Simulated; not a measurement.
**MgSc: strong compression**

How does MgSc answer strong compression? The runs shown use PAW. Its runs: atoms relaxed at the given volume (PAW); volume scaled by 1 (PAW); atoms relaxed at 0.75 of the volume (PAW); volume scaled by 0.75 (PAW); atoms relaxed at 0.65 of the volume (PAW); volume scaled by 0.65 (PAW); atoms relaxed at 0.4 of the volume (PAW); volume scaled by 0.4 (PAW).

Computed with an electronic-structure code (DFT, PBE, PAW with the program's default frozen-core files, scalar-relativistic, unless a step's input says otherwise).

## Step 1: The starting structure

It takes space group Pm-3m (No. 221, cubic). The conventional cell has a = 3.596 Å, b = 3.596 Å, c = 3.596 Å, α = 90.00°, β = 90.00°, γ = 90.00°. Mg (site symmetry m-3m) has 8 Sc at 3.11 Å as nearest neighbours. Around Sc (site symmetry m-3m) lie 8 Mg at 3.11 Å.

Coordinates:

```cif
data_structure
_symmetry_space_group_name_H-M 'P 1'
_symmetry_Int_Tables_number 1
_cell_length_a 3.5965
_cell_length_b 3.5965
_cell_length_c 3.5965
_cell_angle_alpha 90.000
_cell_angle_beta 90.000
_cell_angle_gamma 90.000
_cell_volume 46.52
loop_
_atom_site_label
_atom_site_type_symbol
_atom_site_fract_x
_atom_site_fract_y
_atom_site_fract_z
_atom_site_occupancy
Mg1 Mg 0.00000 0.00000 0.00000 1
Sc1 Sc 0.50000 0.50000 0.50000 1
```

Whether this phase is the stable one at these pressures isn't tested.

Atoms are numbered in the order of the input: Mg1, Sc2.

## Step 2: Atoms relaxed at the given volume, PAW

The input, input.yaml:

```yaml
crystal:
  lattice:
    - [3.59645124, 0.0, 0.0]
    - [0.0, 3.59645124, 0.0]
    - [0.0, 0.0, 3.59645124]
  atoms:
    - { symbol: Mg, position: [0.0, 0.0, 0.0] }
    - { symbol: Sc, position: [0.5, 0.5, 0.5] }
kpoints:
  mp_grid: { grid: [10, 10, 10] }
scf:
  occupations: { method: fermi_dirac, width: 0.05 }
hamiltonian:
  xc: pbe
  pseudopotentials: { kind: paw }
output:
  forces: true
  stress: true
  write_density: true
  write_potential: true
  elf: true
  volumetric_format: npy
relax:
  f_tol: 0.01
  max_steps: 30
```

Launch:

```bash
> dft run input.yaml --threads 1 --pin off --max-ram 2048MiB --backend cpu --events-out ev --progress --plain --runs-dir out
```

Standard output, shortened:

```text
Warning: output.stress: scf.convergence.dr2_threshold = 1e-7 eV (the SCF's general default) is looser than the 2e-10 eV advised for a printed stress (1e-10 eV for each atom of the cell: 2). What an SCF threshold leaves in a stress goes as its square root, and in the free energy as the [...]
Pseudopotentials: kind: paw
Pseudopotential: Mg, paw, valence charge 10, recommended cutoff 420 eV (normal)
Pseudopotential: Sc, paw, valence charge 11, recommended cutoff 420 eV (normal)
Functional definition: PBE
[...]
Crystal: 2 atoms, lattice volume = 46.518 Å³
Basis set: ecut = 420 eV, 925 PW (Γ), exchange–correlation on 50×50×50 points (8 copies of the dense FFT grid, shifted against one another)
Bands: 15, of which v1, the nominal top of the filled ones, is band 11 counted from 1 (10 counted from 0)
Symmetry: 48 space group operations
Space group: Pm-3m (ITA 221), of the structure as read, at distance tolerance 3.6e-5 Å
k-points: 56 of 1000
[...]
SCF iter   1: F=—  HF=-4059.702360 eV  |F-HF|=—  |Δ(HF+E_count)|=         —  Δρ=2.02e-3  dr2=2.82e-3  ethr=1.77e-3  ⟨swp⟩=5.1  Hψ=3744  notcnv=0
[...]
SCF iter   6: F=-4059.701150 eV  HF=-4059.701150 eV  |F-HF|=3.61e-8  |Δ(HF+E_count)|=   6.49e-8  Δρ=7.76e-6  dr2=3.87e-8  ethr=4.76e-10  ⟨swp⟩=6.1  Hψ=4609  notcnv=0
[...]
relax step   1: F+E_penalty+E_count = -4059.70115004 eV  Δ(F+E_penalty+E_count) = +0.000e0 eV  max|allowed force component| = 2.551e-29 eV/Å  Δτ_max = 0.0000 Å  (6 SCF iters, accepted)
NSCF: frozen V_eff on 56 k-points
[...]
SCF converged after 6 iterations
Free energy (F): -4059.701150 eV
[...]
E sigma→0 (E₀):  -4059.690763 eV
Entropy (-TS):   -0.020773 eV (-10.387 meV/atom)
Fermi energy:    7.574874 eV
[...]
--- Forces (eV/Å), atoms counted from 1 ---
  atom   1  Mg    -0.00000000     0.00000000     0.00000000
  atom   2  Sc     0.00000000     0.00000000    -0.00000000
[...]
--- Stress (GPa, compression-positive) ---
        0.083557      -0.000000       0.000000
       -0.000000       0.083557       0.000000
        0.000000       0.000000       0.083557
  P = ⅓ Tr σ = 0.0836 GPa (0.836 kbar)
--- Band table (eV; the first three rows and the last of 56) ---
  k-point 0: bands = ["-67.4223", "-42.2379", "-34.1740", "-34.1740", "-34.1740", "-20.8160", "-20.8160", "-20.8160", "1.6205", "7.4649", "7.4649", "9.9554", "9.9554", "9.9554", "12.7553"]
[...]
--- Relaxed structure (1 steps of the walk, 1 accepted, 0 SCFs on fresh bases) ---
  F+E_penalty+E_count = -4059.70115004 eV   max|allowed force component| = 2.551e-29 eV/Å
  atoms:
    - { symbol: Mg, position: [0.0, 0.0, 0.0] }
    - { symbol: Sc, position: [0.5, 0.5, 0.5] }
```

Wall time 3.3 s (1 thread of Arm Neoverse V1, shared host); peak memory 0.34 GiB.

Symmetry fixes every atom, so the forces vanish and nothing can move.

In short: pressure 0.08 GPa; no gap.

## Step 3: Volume scaled by 1, PAW

Edit input.yaml of step 2 so:

```diff
@@ -10,2 +10,13 @@
   mp_grid: { grid: [10, 10, 10] }
+  band_path:
+    path:
+      - [0.0, 0.0, 0.0]
+      - [0.0, 0.5, 0.0]
+      - [0.5, 0.5, 0.0]
+      - [0.0, 0.0, 0.0]
+      - [0.5, 0.5, 0.5]
+      - [0.0, 0.5, 0.0]
+      - [0.5, 0.5, 0.5]
+      - [0.5, 0.5, 0.0]
+    npoints: 6
 scf:
@@ -18,8 +29,4 @@
   stress: true
-  write_density: true
-  write_potential: true
-  elf: true
-  volumetric_format: npy
-relax:
-  f_tol: 0.01
-  max_steps: 30
+  eigenvalues: true
+  efg: { contact_densities: true }
+  populations: true
```

Launch:

```bash
> dft run input.yaml --threads 1 --pin off --max-ram 2048MiB --backend cpu --events-out ev --progress --plain --runs-dir out
```

Standard output, shortened:

```text
[...]
Pseudopotentials: kind: paw
Pseudopotential: Mg, paw, valence charge 10, recommended cutoff 420 eV (normal)
Pseudopotential: Sc, paw, valence charge 11, recommended cutoff 420 eV (normal)
Functional definition: PBE
[...]
Crystal: 2 atoms, lattice volume = 46.518 Å³
Basis set: ecut = 420 eV, 925 PW (Γ), exchange–correlation on 50×50×50 points (8 copies of the dense FFT grid, shifted against one another)
Bands: 15, of which v1, the nominal top of the filled ones, is band 11 counted from 1 (10 counted from 0)
Symmetry: 48 space group operations
Space group: Pm-3m (ITA 221), of the structure as read, at distance tolerance 3.6e-5 Å
k-points: 56 of 1000
[...]
SCF iter   1: F=—  HF=-4059.702360 eV  |F-HF|=—  |Δ(HF+E_count)|=         —  Δρ=2.02e-3  dr2=2.82e-3  ethr=1.77e-3  ⟨swp⟩=5.1  Hψ=3744  notcnv=0
[...]
--- Stress (GPa, compression-positive) ---
        0.083554      -0.000000       0.000000
       -0.000000       0.083554       0.000000
        0.000000       0.000000       0.083554
  P = ⅓ Tr σ = 0.0836 GPa (0.836 kbar)
--- PAW observables at the nuclei: V_zz in 10²¹ V/m², potentials from the cell's mean, atoms counted from 1 ---
  atom   1  Mg V_zz =    -0.000000   η = 0.0000   by run symmetry: forbidden
            electrostatic potential = -1101.984018 V   contact ρ = 7801.288030 e/Å³
  atom   2  Sc V_zz =    -0.000000   η = 0.0000   by run symmetry: forbidden
            electrostatic potential = -2365.874261 V   contact ρ = 48558.957802 e/Å³
--- Band table (eV; the first three rows and the last of 56) ---
  k-point 0: bands = ["-67.4223", "-42.2379", "-34.1740", "-34.1740", "-34.1740", "-20.8160", "-20.8160", "-20.8160", "1.6205", "7.4649", "7.4649", "9.9554", "9.9554", "9.9554", "12.7553"]
[...]
--- Löwdin populations: 2 sites ---
  site symbol       q [e]
     0     Mg      9.1292
     1     Sc     11.2365
  spilling = 0.030204 (of n_electrons = 21.000000)
```

It took 4.5 s on 1 thread of Arm Neoverse V1, shared host; peak memory 0.36 GiB.

Read from it: pressure 0.08 GPa; no gap.

At the corners of the path (eV, zero at the Fermi level):

```tsv
point	band 8	band 9	band 10	band 11	band 12	band 13	band 14
Γ	-28.39	-5.95	-0.11	-0.11	2.38	2.38	2.38
X	-28.38	-3.09	-3.05	0.49	1.28	1.28	2.51
M	-28.38	-2.15	-0.40	-0.32	-0.32	1.58	1.58
Γ	-28.39	-5.95	-0.11	-0.11	2.38	2.38	2.38
R	-28.45	-0.95	-0.95	-0.95	2.95	2.95	2.95
X	-28.38	-3.09	-3.05	0.49	1.28	1.28	2.51
R	-28.45	-0.95	-0.95	-0.95	2.95	2.95	2.95
M	-28.38	-2.15	-0.40	-0.32	-0.32	1.58	1.58
```

## Step 4: Atoms relaxed at 0.75 of the volume, PAW

The input, input.yaml:

```yaml
crystal:
  lattice:
    - [3.2675928047, 0.0, 0.0]
    - [0.0, 3.2675928047, 0.0]
    - [0.0, 0.0, 3.2675928047]
  atoms:
    - { symbol: Mg, position: [0.0, 0.0, 0.0] }
    - { symbol: Sc, position: [0.5, 0.5, 0.5] }
kpoints:
  mp_grid: { grid: [10, 10, 10] }
scf:
  occupations: { method: fermi_dirac, width: 0.05 }
hamiltonian:
  xc: pbe
  pseudopotentials: { kind: paw }
output:
  forces: true
  stress: true
relax:
  f_tol: 0.01
  max_steps: 30
```

Launch:

```bash
> dft run input.yaml --threads 1 --pin off --max-ram 2048MiB --backend cpu --events-out ev --progress --plain --runs-dir out
```

Standard output, shortened:

```text
Warning: output.stress: scf.convergence.dr2_threshold = 1e-7 eV (the SCF's general default) is looser than the 2e-10 eV advised for a printed stress (1e-10 eV for each atom of the cell: 2). What an SCF threshold leaves in a stress goes as its square root, and in the free energy as the [...]
Pseudopotentials: kind: paw
Pseudopotential: Mg, paw, valence charge 10, recommended cutoff 420 eV (normal)
Pseudopotential: Sc, paw, valence charge 11, recommended cutoff 420 eV (normal)
Functional definition: PBE
[...]
Crystal: 2 atoms, lattice volume = 34.889 Å³
Basis set: ecut = 420 eV, 691 PW (Γ), exchange–correlation on 48×48×48 points (8 copies of the dense FFT grid, shifted against one another)
Bands: 15, of which v1, the nominal top of the filled ones, is band 11 counted from 1 (10 counted from 0)
Symmetry: 48 space group operations
Space group: Pm-3m (ITA 221), of the structure as read, at distance tolerance 3.3e-5 Å
k-points: 56 of 1000
[...]
SCF iter   6: F=-4059.002446 eV  HF=-4059.002446 eV  |F-HF|=2.12e-10  |Δ(HF+E_count)|=   2.29e-9  Δρ=1.15e-6  dr2=2.19e-10  ethr=4.48e-11  ⟨swp⟩=2.5  Hψ=2594  notcnv=0
[...]
relax step   1: F+E_penalty+E_count = -4059.00244556 eV  Δ(F+E_penalty+E_count) = +0.000e0 eV  max|allowed force component| = 4.465e-29 eV/Å  Δτ_max = 0.0000 Å  (6 SCF iters, accepted)
SCF converged after 6 iterations
Free energy (F): -4059.002446 eV
[...]
E sigma→0 (E₀):  -4058.994517 eV
Entropy (-TS):   -0.015857 eV (-7.928 meV/atom)
Fermi energy:    10.738122 eV
[...]
--- Forces (eV/Å), atoms counted from 1 ---
  atom   1  Mg     0.00000000     0.00000000    -0.00000000
  atom   2  Sc     0.00000000    -0.00000000    -0.00000000
[...]
--- Stress (GPa, compression-positive) ---
       23.694262       0.000000       0.000000
       -0.000000      23.694262       0.000000
        0.000000       0.000000      23.694262
  P = ⅓ Tr σ = 23.6943 GPa (236.943 kbar)
--- Relaxed structure (1 steps of the walk, 1 accepted, 0 SCFs on fresh bases) ---
  F+E_penalty+E_count = -4059.00244556 eV   max|allowed force component| = 4.465e-29 eV/Å
  atoms:
    - { symbol: Mg, position: [0.0, 0.0, 0.0] }
    - { symbol: Sc, position: [0.5, 0.5, 0.5] }
```

Wall time 1.7 s (1 thread of Arm Neoverse V1, shared host); peak memory 0.31 GiB.

Symmetry fixes every atom, so the forces vanish and nothing can move.

## Step 5: Volume scaled by 0.75, PAW

Edit input.yaml of step 4 so:

```diff
@@ -10,2 +10,13 @@
   mp_grid: { grid: [10, 10, 10] }
+  band_path:
+    path:
+      - [0.0, 0.0, 0.0]
+      - [0.0, 0.5, 0.0]
+      - [0.5, 0.5, 0.0]
+      - [0.0, 0.0, 0.0]
+      - [0.5, 0.5, 0.5]
+      - [0.0, 0.5, 0.0]
+      - [0.5, 0.5, 0.5]
+      - [0.5, 0.5, 0.0]
+    npoints: 6
 scf:
@@ -18,4 +29,4 @@
   stress: true
-relax:
-  f_tol: 0.01
-  max_steps: 30
+  eigenvalues: true
+  efg: { contact_densities: true }
+  populations: true
```

Launch:

```bash
> dft run input.yaml --threads 1 --pin off --max-ram 2048MiB --backend cpu --events-out ev --progress --plain --runs-dir out
```

Standard output, shortened:

```text
[...]
Pseudopotentials: kind: paw
Pseudopotential: Mg, paw, valence charge 10, recommended cutoff 420 eV (normal)
Pseudopotential: Sc, paw, valence charge 11, recommended cutoff 420 eV (normal)
Functional definition: PBE
[...]
Crystal: 2 atoms, lattice volume = 34.889 Å³
Basis set: ecut = 420 eV, 691 PW (Γ), exchange–correlation on 48×48×48 points (8 copies of the dense FFT grid, shifted against one another)
Bands: 15, of which v1, the nominal top of the filled ones, is band 11 counted from 1 (10 counted from 0)
Symmetry: 48 space group operations
Space group: Pm-3m (ITA 221), of the structure as read, at distance tolerance 3.3e-5 Å
k-points: 56 of 1000
[...]
SCF iter   1: F=—  HF=-4059.003076 eV  |F-HF|=—  |Δ(HF+E_count)|=         —  Δρ=1.80e-3  dr2=1.03e-3  ethr=1.77e-3  ⟨swp⟩=5.0  Hψ=3752  notcnv=0
[...]
--- Stress (GPa, compression-positive) ---
       23.694262       0.000000       0.000000
        0.000000      23.694262       0.000000
        0.000000       0.000000      23.694262
  P = ⅓ Tr σ = 23.6943 GPa (236.943 kbar)
--- PAW observables at the nuclei: V_zz in 10²¹ V/m², potentials from the cell's mean, atoms counted from 1 ---
  atom   1  Mg V_zz =    +0.000000   η = 0.0000   by run symmetry: forbidden
            electrostatic potential = -1105.967179 V   contact ρ = 7803.073246 e/Å³
  atom   2  Sc V_zz =    -0.000000   η = 0.0000   by run symmetry: forbidden
            electrostatic potential = -2370.194135 V   contact ρ = 48560.984301 e/Å³
--- Band table (eV; the first three rows and the last of 56) ---
  k-point 0: bands = ["-63.7857", "-38.1798", "-30.5358", "-30.5358", "-30.5358", "-16.7601", "-16.7601", "-16.7601", "4.0079", "10.3611", "10.3611", "14.0824", "14.0824", "14.0824", "17.5399"]
[...]
--- Löwdin populations: 2 sites ---
  site symbol       q [e]
     0     Mg      9.0439
     1     Sc     11.4744
  spilling = 0.022942 (of n_electrons = 21.000000)
```

It took 3.7 s on 1 thread of Arm Neoverse V1, shared host; peak memory 0.35 GiB.

Result: pressure 23.69 GPa; no gap.

(Part 1 of 2 ends here.)
